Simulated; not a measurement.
# InTe (Fm-3m): a series of runs

One crystal, InTe, is run at these levels: HSE06; tasks: band structure, single point, equation of state.

Program: an electronic-structure code. These are calculated values, not measurements. Logs are shortened: lines on timing, memory, paths and dates and some standing lists are left out, and cuts for length are marked.

## Step 1: Starting point

Symmetry: Fm-3m, No. 225, cubic system. The conventional cell has a = 6.160 Å, b = 6.160 Å, c = 6.160 Å, α = 90.00°, β = 90.00°, γ = 90.00°. Around Te (site symmetry m-3m) lie 6 In at 3.08 Å. In (site symmetry m-3m) has 6 Te at 3.08 Å as nearest neighbours.

## Step 2: Band structure, HSE06

Contents of input:

```
crystal:
  lattice:
    - [0.0, 3.08, 3.08]
    - [3.08, 0.0, 3.08]
    - [3.08, 3.08, 0.0]
  atoms:
    - { symbol: Te, position: [0.5, 0.5, 0.5] }
    - { symbol: In, position: [0.0, 0.0, 0.0] }
hamiltonian:
  xc: hse06
  pseudopotentials: { kind: paw }
kpoints:
  mp_grid: { grid: [6, 6, 6] }
  band_path:
    path:
      - [[0.0, 0.0, 0.0], [0.5, 0.0, 0.5], [0.5, 0.25, 0.75], [0.375, 0.375, 0.75], [0.0, 0.0, 0.0], [0.5, 0.5, 0.5], [0.625, 0.25, 0.625], [0.5, 0.25, 0.75], [0.5, 0.5, 0.5], [0.375, 0.375, 0.75]]
      - [[0.625, 0.25, 0.625], [0.5, 0.0, 0.5]]
    npoints: 4
scf:
  occupations: { method: fermi_dirac, width: 0.05 }
  n_extra_bands: 6
output:
  forces: true
  stress: true
  eigenvalues: true
  fatbands: false
```

Potentials or basis: built-in PAW.

The program printed:

```text
Warning: output.stress: scf.convergence.dr2_threshold = 1e-7 eV (the SCF's general default) is looser than the 2e-10 eV advised for a printed stress (1e-10 eV for each atom of the cell: 2). What an SCF threshold leaves in a stress goes as its square root, and in the free energy as the threshold itself, and one threshold admits the most on a small cell: of the crystals measured, under no hybrid functional and no lock of the moments, on runs that ended without the residual-converged pass, on stresses that held no estimate of that error, the worst erred by over 100 MPa in a component at 1e-7 eV an atom and by under 5 at 1e-10. Set scf.convergence.dr2_threshold to 2e-10 eV or tighter. The threshold is an SCF's pass mark: one that does not reach it within its budget of iterations ends unconverged, or closes short of it on a stop that the run arms, and scf.convergence.dr2_threshold's page says what that costs each kind of run
Warning: output.stress: scf.exx.energy_threshold = 1e-6 eV is looser than the 2e-8 eV advised for a stress under a hybrid functional (1e-8 eV for each atom of the cell: 2). Every SCF of the exchange loop can meet its threshold on dr2 while the loop round them stops early: no threshold on dr2 bounds what that leaves in the stress. Set scf.exx.energy_threshold to 2e-8 eV or tighter. The threshold is the loop's pass mark: a loop that does not reach it within its budget of cycles ends unconverged, and scf.exx.energy_threshold's page has the law
scf.n_extra_bands = 6 over 15 filled bands (N_el = 29.0): the run solves 21 bands
GPUs: using 1 of 1 available (devices: 1).
Engine: dft, x86_64-unknown-linux-gnu
Pseudopotentials: kind: paw
Pseudopotential: Te, paw, valence charge 16, recommended cutoff 420 eV (normal), Te.paw
Pseudopotential: In, paw, valence charge 13, recommended cutoff 420 eV (normal), In.paw
Functional definition: HSE06
  parameter a = 0.25
  parameter omega = 0.11/bohr
  exchange = pbe_x - a*pbe_x_sr(omega) + a*exact_x_sr(omega)
  correlation = pbe_c
device memory: the entry about to start is reckoned to put 0.6 GiB on a device that reports 72.8 GiB free (of which the cap on the GPU budget leaves the run 18.0 GiB)
GPU FFT provider: cuFFT
GPU libraries: cuBLAS 13.8.2, cuFFT 12.4.0, cuSOLVER 12.3.4
Crystal: 2 atoms, lattice volume = 58.436 Å³
Basis set: ecut = 420 eV, 1139 PW (Γ), exchange–correlation on 60×60×60 points (8 copies of the dense FFT grid, shifted against one another)
Bands: 21, of which v1, the nominal top of the filled ones, is band 15 counted from 1 (14 counted from 0)
Symmetry: 48 space group operations
Space group: Fm-3m (ITA 225), of the structure as read, at distance tolerance 3.9e-5 Å
k-points: 16 of 216
Non-local potential: Te, projectors of the file, l = 0: 2, l = 1: 2, l = 2: 2, l = 3: 2
Non-local potential: In, projectors of the file, l = 0: 2, l = 1: 2, l = 2: 2, l = 3: 2
PAW form: soft (Blöchl's): semilocal exchange-correlation on the pseudo side does not see the compensation charge
PAW frozen core: Te, regenerated for the run's functional, and the local potential with it (the file was generated under x = pbe(κ = 0.804, μ = 0.2195149727645171), c = pbe(β = 0.06672455060314922))
PAW frozen core: In, regenerated for the run's functional, and the local potential with it (the file was generated under x = pbe(κ = 0.804, μ = 0.2195149727645171), c = pbe(β = 0.06672455060314922))
PAW one-centre angular grid: Te, 590 points (default); XC on 64 Gauss nodes
PAW one-centre angular grid: In, 590 points (default); XC on 64 Gauss nodes
Initial density: superposition of atomic densities (neutral atoms: chi_scale 0, normalization atom), corrected by the library's trained network
Initial wavefunctions: pseudopotential atomic-orbital guess
GPU buffer pool allocated for 27000 grid points (all kernels)
GPU transforms: local potential and band sums: pruned to the plane-wave sphere, on 30×30×30
[... 42 lines left out ...]
SCF iter   3: F=—  HF=-12586.677024 eV  |F-HF|=—  |Δ(HF+E_count)|=   1.97e-7  Δρ=9.09e-6  dr2=4.08e-8  ethr=3.04e-10  ⟨swp⟩=4.2  Hψ=818  notcnv=0  defer=4
SCF iter   4: F=-12586.677024 eV  HF=-12586.677024 eV  |F-HF|=2.28e-9  |Δ(HF+E_count)|=   8.15e-9  Δρ=3.09e-6  dr2=5.92e-9  ethr=1.36e-10  ⟨swp⟩=3.2  Hψ=733  notcnv=0  defer=1
SCF 3 converged in 4 iterations: F = -12586.677024 eV  dr2 = 5.92e-9
  Residual-converged pass: ⟨swp⟩=3.6  Hψ=735  notcnv=0  max |occ|·‖R‖ = 2.3e-6 eV (tolerance 2.4e-6 eV)  dr2=5.69e-9  dr2_onsite=4.15e-10  max |Δocc| = 2.2e-11
hybrid outer 2: dexx = +2.217e-7 eV, tail = 1.61e-8 eV, Δε = 3.31e-3 eV (about 1.36e-4 eV left of the loop's levels)
device memory: the entry about to start is reckoned to put 0.5 GiB on a device that reports 59.3 GiB free (of which the cap on the GPU budget leaves the run 18.0 GiB)
NSCF: frozen V_eff on 42 k-points, pencils in batches of 32, up to order 96
hybrid SCF converged: 2 outer / 10 inner (+8 warm-up), last move |dexx| = 2.22e-7 eV, tail = 1.61e-8 eV
Stability not checked: this state was not tested for a lower state beside it, because the functional holds exact exchange (a hybrid, or Hartree-Fock), whose exchange loop this test does not read (fock_operator; see scf.lower_state_search)
Free energy (F): -12586.677024 eV
Frozen-core exchange: fock
Harris-Foulkes:  -12586.677024 eV  (|F-HF|=2.28e-9)
Internal energy: -12586.660842 eV  (E = F + TS)
E sigma→0 (E₀):  -12586.668933 eV
Entropy (-TS):   -0.016182 eV (-8.091 meV/atom)
Fermi energy:    9.730394 eV
--- Per-component energies (eV) ---
  E_band       = -333.646092
  E_kinetic    = 422.491872
  E_local      = -2316.918745  (includes V_loc(G=0)·N_el)
  E_nonlocal   = 55.474446
  E_hartree    = 1224.905331
  E_xc         = -271.559430
  E_vxc        = -163.668979  (∫ρ·V_xc dr)
  E_exx        = -77.343690  (= α·E_x^exact, valence–valence)
  E_paw        = -8816.700075  (= ΣΔE_a)
  E_vpaw       = -626.145939  (= ΣTr[D̂ρ^β])
  E_aug_tail   = -0.000143  (compensation charges beyond the density's cutoff)
  E_ewald      = -2807.340929
  E_core_change = 0.330519  (= ΣΔE_core)
  E_smearing   = -0.016182  (= −TS)
  E_closure    = -0.000000  (closes the sum)
  Σ components = -12586.677024   (vs F -12586.677024, Δ=0.00e0)
--- Forces (eV/Å), atoms counted from 1 ---
  atom   1  Te    -0.00000000     0.00000000     0.00000000
  atom   2  In    -0.00000000     0.00000000     0.00000000
  max |Σ_I F_I| component: 1.38e-29 eV/Å
--- Stress (GPa, compression-positive) ---
        1.251252       0.000000      -0.000000
       -0.000000       1.251252      -0.000000
       -0.000000      -0.000000       1.251252
  P = ⅓ Tr σ = 1.2513 GPa (12.513 kbar)
--- Band table (eV; the first three rows and the last of 16) ---
  k-point 0: bands = ["-29.9358", "-29.9358", "-29.9273", "-29.9273", "-29.9273", "-7.0101", "-7.0101", "-6.9752", "-6.9752", "-6.9752", "-4.2918", "7.7289", "7.8008", "7.8008", "7.8008", "15.7984", "15.7984", "15.7984", "15.8105", "15.8105", "15.8105"]
  k-point 1: bands = ["-29.9357", "-29.9357", "-29.9271", "-29.9271", "-29.9271", "-7.0180", "-7.0180", "-6.9754", "-6.9696", "-6.9696", "-4.0366", "5.1653", "7.8391", "7.8391", "9.9714", "14.1860", "14.2699", "14.2699", "16.0193", "16.5042", "16.5042"]
  k-point 2: bands = ["-29.9355", "-29.9355", "-29.9268", "-29.9267", "-29.9267", "-7.0355", "-7.0355", "-6.9764", "-6.9565", "-6.9565", "-3.3938", "2.9189", "7.9648", "7.9648", "11.0241", "12.6790", "12.6790", "12.8800", "17.1791", "18.1834", "18.1834"]
  k-point 15: bands = ["-29.9359", "-29.9350", "-29.9271", "-29.9262", "-29.9257", "-7.1560", "-7.0124", "-6.9796", "-6.9506", "-6.9347", "-2.2965", "3.8915", "4.2198", "5.2725", "8.9707", "14.1399", "14.2228", "17.0666", "18.0929", "19.7385", "22.3218"]
```

Run time: 87 s. Hardware: 1 × NVIDIA H100 80GB HBM3 with 2 threads of AMD EPYC 7R13 (Zen 3), shared host; peak memory 2.9 GiB.

What came out:

| Quantity | Value |
| --- | --- |
| Free energy | -12586.6770 eV |
| Pressure | 1.3 GPa |
| Band gap on the k mesh | none (metal or under the smearing width) |

Levels at the corners of the path, in eV from the Fermi level:
| point | band 12 | band 13 | band 14 | band 15 | band 16 | band 17 | band 18 | band 19 |
| --- | --- | --- | --- | --- | --- | --- | --- | --- |
| Γ | -2.00 | -1.93 | -1.93 | -1.93 | 6.07 | 6.07 | 6.07 | 6.08 |
| X | -5.94 | -4.24 | -3.75 | -3.75 | 3.11 | 7.78 | 7.78 | 8.99 |
| W | -6.08 | -5.03 | -5.03 | 0.44 | 3.04 | 5.86 | 5.86 | 9.06 |
| K | -6.37 | -5.45 | -3.16 | -1.45 | 4.52 | 5.38 | 6.53 | 7.52 |
| Γ | -2.00 | -1.93 | -1.93 | -1.93 | 6.07 | 6.07 | 6.07 | 6.08 |
| L | -7.82 | -1.67 | -1.67 | 1.52 | 2.32 | 2.32 | 2.63 | 9.42 |
| U | -6.37 | -5.45 | -3.16 | -1.45 | 4.52 | 5.38 | 6.53 | 7.52 |
| W | -6.08 | -5.03 | -5.03 | 0.44 | 3.04 | 5.86 | 5.86 | 9.06 |
| L | -7.82 | -1.67 | -1.67 | 1.52 | 2.32 | 2.32 | 2.63 | 9.42 |
| K | -6.37 | -5.45 | -3.16 | -1.45 | 4.52 | 5.38 | 6.53 | 7.52 |
| U | -6.37 | -5.45 | -3.16 | -1.45 | 4.52 | 5.38 | 6.53 | 7.52 |
| X | -5.94 | -4.24 | -3.75 | -3.75 | 3.11 | 7.78 | 7.78 | 8.99 |

Caveat: spin-orbit coupling is left out, which moves the levels of the heavy elements; the PAW data sets come from PBE, with cores solved anew for the run's functional, which leaves a small shift of forces and pressure; the thresholds are loose for stress.

## Step 3: Single point, HSE06, 27.47 Å³/atom (volume scaled by 0.94)

Contents of input:

```
crystal:
  lattice:
    - [0.0, 3.0171252148, 3.0171252148]
    - [3.0171252148, 0.0, 3.0171252148]
    - [3.0171252148, 3.0171252148, 0.0]
  atoms:
    - { symbol: Te, position: [0.5, 0.5, 0.5] }
    - { symbol: In, position: [0.0, 0.0, 0.0] }
hamiltonian:
  xc: hse06
  pseudopotentials: { kind: paw }
kpoints:
  mp_grid: { grid: [4, 4, 4] }
scf:
  occupations: { method: fermi_dirac, width: 0.05 }
output:
  forces: true
  stress: true
  eigenvalues: true
```

Potentials or basis: built-in PAW.

Wall time 12 s (1 × NVIDIA H100 80GB HBM3 with 2 threads of AMD EPYC 7R13 (Zen 3), shared host); peak memory 1.7 GiB.

Results (log left out):

```yaml
Free_energy: -12586.7632 eV
Pressure: 4.7 GPa
Band_gap_on_the_k_mesh: none (metal or under the smearing width)
```

Caveat: the k mesh is coarse (spacing up to 0.45 Å⁻¹), so the values aren't converged, least of all with exact exchange; the PAW data sets come from PBE, with cores solved anew for the run's functional, which leaves a small shift of forces and pressure; the thresholds are loose for stress.

## Step 4: Single point, HSE06, 28.05 Å³/atom (volume scaled by 0.96)

Changes to input since step 3:

```diff
@@ -2,5 +2,5 @@
   lattice:
-    - [0.0, 3.0171252148, 3.0171252148]
-    - [3.0171252148, 0.0, 3.0171252148]
-    - [3.0171252148, 3.0171252148, 0.0]
+    - [0.0, 3.0383732756, 3.0383732756]
+    - [3.0383732756, 0.0, 3.0383732756]
+    - [3.0383732756, 3.0383732756, 0.0]
   atoms:
@@ -19 +19,5 @@
   eigenvalues: true
+  write_density: true
+  write_potential: true
+  elf: true
+  volumetric_format: npy
```

Wall time 9.8 s (1 × NVIDIA H100 80GB HBM3 with 2 threads of AMD EPYC 7R13 (Zen 3), shared host); peak memory 1.7 GiB.

It converged, with:

| Quantity | Value |
| --- | --- |
| Free energy | -12586.7919 eV |
| Pressure | 3.2 GPa |
| Band gap on the k mesh | none (metal or under the smearing width) |

Caveat: the k mesh is coarse (spacing up to 0.45 Å⁻¹), so the values aren't converged, least of all with exact exchange; the PAW data sets come from PBE, with cores solved anew for the run's functional, which leaves a small shift of forces and pressure; the thresholds are loose for stress.

## Step 5: Single point, HSE06, 28.63 Å³/atom (volume scaled by 0.98)

Changes to input since step 4:

```diff
@@ -2,5 +2,5 @@
   lattice:
-    - [0.0, 3.0383732756, 3.0383732756]
-    - [3.0383732756, 0.0, 3.0383732756]
-    - [3.0383732756, 3.0383732756, 0.0]
+    - [0.0, 3.0593282362, 3.0593282362]
+    - [3.0593282362, 0.0, 3.0593282362]
+    - [3.0593282362, 3.0593282362, 0.0]
   atoms:
```

Wall time 13 s (1 × NVIDIA H100 80GB HBM3 with 2 threads of AMD EPYC 7R13 (Zen 3), shared host); peak memory 1.6 GiB.

It converged, with:

| Property | Result |
| --- | --- |
| Free energy | -12586.8109 eV |
| Pressure | 2.0 GPa |
| Band gap on the k mesh | none (metal or under the smearing width) |

Caveat: the k mesh is coarse (spacing up to 0.44 Å⁻¹), so the values aren't converged, least of all with exact exchange; the PAW data sets come from PBE, with cores solved anew for the run's functional, which leaves a small shift of forces and pressure; the thresholds are loose for stress.

## Step 6: Single point, HSE06, 29.22 Å³/atom

Changes to input since step 5:

```diff
@@ -2,5 +2,5 @@
   lattice:
-    - [0.0, 3.0593282362, 3.0593282362]
-    - [3.0593282362, 0.0, 3.0593282362]
-    - [3.0593282362, 3.0593282362, 0.0]
+    - [0.0, 3.08, 3.08]
+    - [3.08, 0.0, 3.08]
+    - [3.08, 3.08, 0.0]
   atoms:
```

Potentials or basis: built-in PAW.

Wall time 11 s (1 × NVIDIA H100 80GB HBM3 with 2 threads of AMD EPYC 7R13 (Zen 3), shared host); peak memory 1.7 GiB.

The run converged. Its results:

```yaml
Free_energy: -12586.8211 eV
Pressure: 0.8 GPa
Band_gap_on_the_k_mesh: none (metal or under the smearing width)
```

Caveat: the k mesh is coarse (spacing up to 0.44 Å⁻¹), so the values aren't converged, least of all with exact exchange; the PAW data sets come from PBE, with cores solved anew for the run's functional, which leaves a small shift of forces and pressure; the thresholds are loose for stress.

## Step 7: Single point, HSE06, 29.80 Å³/atom (volume scaled by 1.02)

Changes to input since step 6:

```diff
@@ -2,5 +2,5 @@
   lattice:
-    - [0.0, 3.08, 3.08]
-    - [3.08, 0.0, 3.08]
-    - [3.08, 3.08, 0.0]
+    - [0.0, 3.1003979454, 3.1003979454]
+    - [3.1003979454, 0.0, 3.1003979454]
+    - [3.1003979454, 3.1003979454, 0.0]
   atoms:
@@ -19,5 +19 @@
   eigenvalues: true
-  write_density: true
-  write_potential: true
-  elf: true
-  volumetric_format: npy
```

Wall time 12 s (1 × NVIDIA H100 80GB HBM3 with 2 threads of AMD EPYC 7R13 (Zen 3), shared host); peak memory 1.7 GiB.

It converged, with:

```
Free energy            : -12586.8237 eV
Pressure               : -0.1 GPa
Band gap on the k mesh : none (metal or under the smearing width)
```

Caveat: the k mesh is coarse (spacing up to 0.44 Å⁻¹), so the values aren't converged, least of all with exact exchange; the PAW data sets come from PBE, with cores solved anew for the run's functional, which leaves a small shift of forces and pressure; the thresholds are loose for stress.

## Step 8: Single point, HSE06, 30.39 Å³/atom (volume scaled by 1.04)

Changes to input since step 7:

```diff
@@ -2,5 +2,5 @@
   lattice:
-    - [0.0, 3.1003979454, 3.1003979454]
-    - [3.1003979454, 0.0, 3.1003979454]
-    - [3.1003979454, 3.1003979454, 0.0]
+    - [0.0, 3.1205309638, 3.1205309638]
+    - [3.1205309638, 0.0, 3.1205309638]
+    - [3.1205309638, 3.1205309638, 0.0]
   atoms:
```

Wall time 15 s (1 × NVIDIA H100 80GB HBM3 with 2 threads of AMD EPYC 7R13 (Zen 3), shared host); peak memory 1.7 GiB.

The run converged. Its results:

| Quantity | Value |
| --- | --- |
| Free energy | -12586.8193 eV |
| Pressure | -1.0 GPa |
| Band gap on the k mesh | none (metal or under the smearing width) |

Caveat: the k mesh is coarse (spacing up to 0.44 Å⁻¹), so the values aren't converged, least of all with exact exchange; the PAW data sets come from PBE, with cores solved anew for the run's functional, which leaves a small shift of forces and pressure; the thresholds are loose for stress.

## Step 9: Single point, HSE06, 30.97 Å³/atom (volume scaled by 1.06)

Changes to input since step 8:

```diff
@@ -2,5 +2,5 @@
   lattice:
-    - [0.0, 3.1205309638, 3.1205309638]
-    - [3.1205309638, 0.0, 3.1205309638]
-    - [3.1205309638, 3.1205309638, 0.0]
+    - [0.0, 3.1404074931, 3.1404074931]
+    - [3.1404074931, 0.0, 3.1404074931]
+    - [3.1404074931, 3.1404074931, 0.0]
   atoms:
```

Potentials or basis: built-in PAW.

It took 11 s on 1 × NVIDIA H100 80GB HBM3 with 2 threads of AMD EPYC 7R13 (Zen 3), shared host; peak memory 1.7 GiB.

The run converged. Its results:

- Free energy: -12586.8089 eV
- Pressure: -1.8 GPa
- Band gap on the k mesh: none (metal or under the smearing width)

Caveat: the k mesh is coarse (spacing up to 0.43 Å⁻¹), so the values aren't converged, least of all with exact exchange; the PAW data sets come from PBE, with cores solved anew for the run's functional, which leaves a small shift of forces and pressure; the thresholds are loose for stress.

## Step 10: Equation of state, HSE06

Potentials or basis: built-in PAW.

No new run: the results of the series are fitted here.

Results:

* Equilibrium volume: 29.72 Å³/atom
* Bulk modulus: 49 GPa
* Pressure derivative of the bulk modulus: 4.9

Energy against volume, from the lowest point:
| volume (Å³/atom) | energy (meV/atom) |
| --- | --- |
| 27.465 | 30.22 |
| 28.049 | 15.88 |
| 28.634 | 6.41 |
| 29.218 | 1.30 |
| 29.802 | 0.00 |
| 30.387 | 2.16 |
| 30.971 | 7.41 |

Caveat: the k mesh is coarse (spacing up to 0.44 Å⁻¹), so the values aren't converged, least of all with exact exchange; the PAW data sets were made with another functional, which shifts forces and pressure a little. Zero-point motion and thermal expansion aren't in these numbers.
